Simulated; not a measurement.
## Property card for YCoC

These are results of DFT r2SCAN, scalar-relativistic, plane waves, PAW, not measurements.

Plane waves to 500 eV, a k mesh through Γ of 12×12×12 on the computed 3-atom cell and Gaussian smearing (0.10 eV); collinear spin from starting moments 0 1.29 0 μB.

The structure is relaxed at this level of theory with its symmetry kept. Whether it is the stable form of this composition wasn't checked.

The structure is tetragonal, space group P4/mmm (No. 123). The conventional cell has a = 3.555 Å, b = 3.555 Å, c = 3.632 Å, α = 90.00°, β = 90.00°, γ = 90.00°. Y (site symmetry 4/mmm) is surrounded by 4 C at 2.51 Å. Co (site symmetry 4/mmm) has 2 C at 1.82 Å as nearest neighbours. C (site symmetry 4/mmm) has 2 Co at 1.82 Å as nearest neighbours.

```json
{
  "Volume per atom": "15.30 Å³",
  "Generalised Kohn–Sham band gap": "none (metal)",
  "Density of states at the Fermi level": "1.28 states/eV per cell",
  "Löwdin character within 0.5 eV of the Fermi level": "Co 3d 47 %, C 2p 23 %, Y 4d 22 %",
  "Total moment": "1.06 μB per cell",
  "Site moments (μB; atoms counted from 1 over the whole cell)": "Y (atom 1) -0.04, Co (atom 2) 1.17"
}
```

The state reached may not be the lowest one.

Only this magnetic start was tried.

Cost: 1 run of about 4.5 core-minutes, on Intel Xeon Processor @ 2.50GHz (Skylake/Cascade Lake) (shared hosts).